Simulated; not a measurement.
The system is CsBr.

```
CELL_PARAMETERS angstrom
0.00000 3.66104 3.66104
3.66104 0.00000 3.66104
3.66104 3.66104 0.00000
ATOMIC_POSITIONS crystal
Cs 0.00000 0.00000 0.00000
Br 0.50000 0.50000 0.50000
```

The cell comes from a database or a generator and needn't be the stable form of this composition.

| Property | Result |
| --- | --- |
| Program | unnamed code |
| Task | relaxation of cell and atoms |
| Functional | BLYP |
| Potentials or basis | all-electron LAPW, scalar-relativistic |
| Basis error allowed | 0.001 eV/atom |
| k mesh | 6 × 6 × 6 |
| Occupations | fermi-dirac, width 0.05 eV |
| Spin | no spin polarisation |

At the start: volume 49.07 Å³/atom.

Problem. How do energy, volume and symmetry change on relaxing?

Solution. Over 5 steps the energy falls by 15.5 meV/atom and the volume is 54.02 Å³/atom (+10.1 %); space group Fm-3m (No. 225, to 0.05 Å).

Step by step:
| step | energy change (eV) | largest force (eV/Å) | volume (Å³) |
| --- | --- | --- | --- |
| 1 | 0.0000 | 0.0000 | 98.14 |
| 2 | -0.0194 | 0.0000 | 101.81 |
| 3 | -0.0306 | 0.0000 | 107.04 |
| 4 | -0.0309 | 0.0000 | 108.04 |
| 5 | -0.0309 | 0.0000 | 108.04 |

Final structure:
```
Cs Br
1.0
     0.00000    3.78022    3.78022
     3.78022    0.00000    3.78022
     3.78022    3.78022    0.00000
Cs Br
1 1
Direct
  0.00000 0.00000 0.00000
  0.50000 0.50000 0.50000
```

Run time: the BLYP cell relaxation behind this (2 atoms in its input) took 22 s of wall time on one thread of Arm Neoverse N1, with a peak memory of 0.25 GiB. Command: `dft run input.yaml --threads 1 --pin off --max-ram 3072MiB --backend cpu --events-out ev --progress --plain --runs-dir out`. The host was shared with other jobs. The program was a development build.
